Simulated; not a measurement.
CsI: a vibration from a frozen displacement

These are results of DFT PBE, scalar-relativistic, plane waves, PAW, not measurements. Cutoff 420 eV, Γ-centred 6×6×6 k-points, Gaussian smearing of 0.05 eV. Spin–orbit coupling is left out, which matters for the heavy elements here. No spin polarisation. Energies are free energies at this smearing, counted from the undisturbed cell; pressure is positive in compression.

The starting cell (as given, not relaxed at this level; it stands at 0.1 GPa; this rock-salt form isn't the usual structure):

```
CELL_PARAMETERS angstrom
0.00000 3.90508 3.90508
3.90508 0.00000 3.90508
3.90508 3.90508 0.00000
ATOMIC_POSITIONS crystal
Cs 0.00000 0.00000 0.00000
I 0.50000 0.50000 0.50000
```

Every I atom is moved by x along the Cartesian unit vector (1.000, 0.000, 0.000); the cell and all other atoms stay fixed. The cell's volume is 119.10 Å³; the moved atoms weigh 126.904 u together and the others 132.905 u. Some rows repeat others by symmetry and weren't run.

```csv
x (Å),ΔE (meV/cell),total force on the moved atoms along the move (eV/Å),pressure (GPa)
-0.2000,16.01,0.1679,0.2459
-0.1750,12.11,0.1436,0.2230
-0.1500,8.81,0.1206,0.2033
-0.1250,6.06,0.0988,0.1868
-0.1000,3.85,0.0780,0.1734
-0.0750,2.16,0.0578,0.1631
-0.0500,0.95,0.0383,0.1557
-0.0250,0.24,0.0190,0.1513
0.0000,0.00,0.0000,0.1499
0.0250,0.24,-0.0190,0.1513
0.0500,0.95,-0.0383,0.1557
0.0750,2.16,-0.0578,0.1631
0.1000,3.85,-0.0780,0.1734
0.1250,6.06,-0.0988,0.1868
0.1500,8.81,-0.1206,0.2033
0.1750,12.11,-0.1436,0.2230
0.2000,16.01,-0.1679,0.2459
```

**Question.** What frequency belongs to this motion?

**Answer.** The force constant is k = −dF/dx = 0.760 eV/Å², from the parabola through x = -0.0250, 0 and 0.0250. In every cell the moved atoms swing against the rest, so the mass is μ = m₁m₂/(m₁ + m₂) = 64.918 u, and ν̃ = 521.5 cm⁻¹ × √(|k|/μ) = 56 cm⁻¹. To first order in x, and within 1 %, the force on every atom lies along the move and, within each of the two groups, in proportion to the atom's mass, so this is itself a mode at the zone centre of this cell, taken without macroscopic field (the transverse frequency in a polar insulator).

**Question.** How far does the harmonic law reach?

**Answer.** At x = -0.200 Å, kx²/2 = 15.20 meV against the computed 16.01 meV (+5.3 %): the well is still close to harmonic there.

Time and hardware: 8 of the runs behind this (PBE single point; inputs of 2 atoms) took 2.5 to 6.3 s of wall time each (median 6.3 s), on one thread (processor not recorded). Launch command: `dft run input.yaml --threads 1 --pin off --max-ram 1228MiB --backend cpu --events-out ev --progress --plain --runs-dir out`. The program was a development build.
